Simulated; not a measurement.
Crystal: NbW.

```
W Nb
1.0
     1.61743   -2.27363    0.00000
     1.61743    2.27363    0.00000
     0.00000    0.00000    4.59849
W Nb
1 1
Direct
  0.50000 0.50000 0.50000
  0.00000 0.00000 0.00000
```

The cell comes from a database or a generator and needn't be the stable form of this composition.

| Property | Result |
| --- | --- |
| Program | unnamed code |
| Task | relaxation of cell and atoms |
| Functional | PBEsol |
| Dispersion | D3(BJ)-ATM |
| Potentials or basis | built-in PAW |
| Cutoff | 420 eV (not typed: the program's choice for these potentials) |
| k mesh | 10 × 10 × 6 |
| Occupations | fermi-dirac, width 0.05 eV |
| Spin | no spin polarisation |

At the start: volume 16.91 Å³/atom.

Where does the relaxation end?

It ends after 7 steps and the volume is 16.05 Å³/atom (-5.1 %); space group Cmmm (No. 65, to 0.05 Å).

Step by step:
```tsv
step	energy change (eV)	largest force (eV/Å)	volume (Å³)
1	0.0000	0.0000	33.82
2	-0.0691	0.0000	32.32
3	-0.0704	0.0000	32.10
4	-0.0705	0.0000	32.09
5	-0.0705	0.0000	32.09
6	-0.0705	0.0000	32.10
7	-0.0701	0.0000	32.10
```

Final structure:
```
W Nb
1.0
     1.58757   -2.23978    0.00000
     1.58757    2.23978    0.00000
     0.00000    0.00000    4.51322
W Nb
1 1
Cartesian
  1.5876 0.0000 2.2566
  0.0000 0.0000 0.0000
```

Caveat: the plane-wave basis is chosen anew once the cell has moved, so the energies of steps on either side of that aren't comparable; pairwise dispersion overbinds metals, which lowers pressure and volume; the PAW data sets come from PBE, with cores solved anew for the run's functional, which leaves a small shift of forces and pressure.

The run behind this (2 atoms in its input) took 17 s on 2 threads of Arm Neoverse V1, with a peak memory of 0.36 GiB. The command was `dft run input.yaml --threads 2 --pin off --max-ram 5632MiB --backend cpu --events-out ev --progress --plain --runs-dir out`. The host was shared with other jobs. The program was a development build.
